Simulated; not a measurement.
Input and command of a plane-wave DFT calculation:

```yaml
crystal:
  lattice:
    - [3.0378, -1.4044, 0.0]
    - [3.0378, 1.4044, 0.0]
    - [-1.8135276788, 0.0, 5.5857763291]
  atoms:
    - { symbol: Cu, position: [0.5, 0.5, 0.5] }
    - { symbol: Ag, position: [0.0001024317, -0.0136614533, -0.0040030246] }
    - { symbol: O, position: [0.1457, 0.1457, 0.699] }
    - { symbol: O, position: [0.8543, 0.8543, 0.301] }
basis:
  ecutwfc: 420
kpoints:
  mp_grid: { grid: [16, 16, 8] }
hamiltonian:
  xc: pbesol
scf:
  occupations: { method: gaussian, width: 0.1 }
output:
  forces: true
  stress: true
  eigenvalues: true
  populations: true
  write_density: true
  write_potential: true
  elf: true
  volumetric_format: npy
```

```bash
dft run input.yaml --threads 1 --pin off --max-ram 2560MiB --backend cpu --events-out ev --progress --plain --runs-dir out
```

Processor: Arm Neoverse V2, 1 thread, on a host shared with other jobs.

Question: How long does it run, and how much memory does it take?

Answer: About 3.1 min on 1 thread of Arm Neoverse V2, on a shared host, peak memory 1.3 GiB. It solves 30 bands at 1028 k points (the mesh reduced by the symmetry that the task leaves, which can be less than the crystal's) with about 945 plane waves, in 9 SCF iterations.
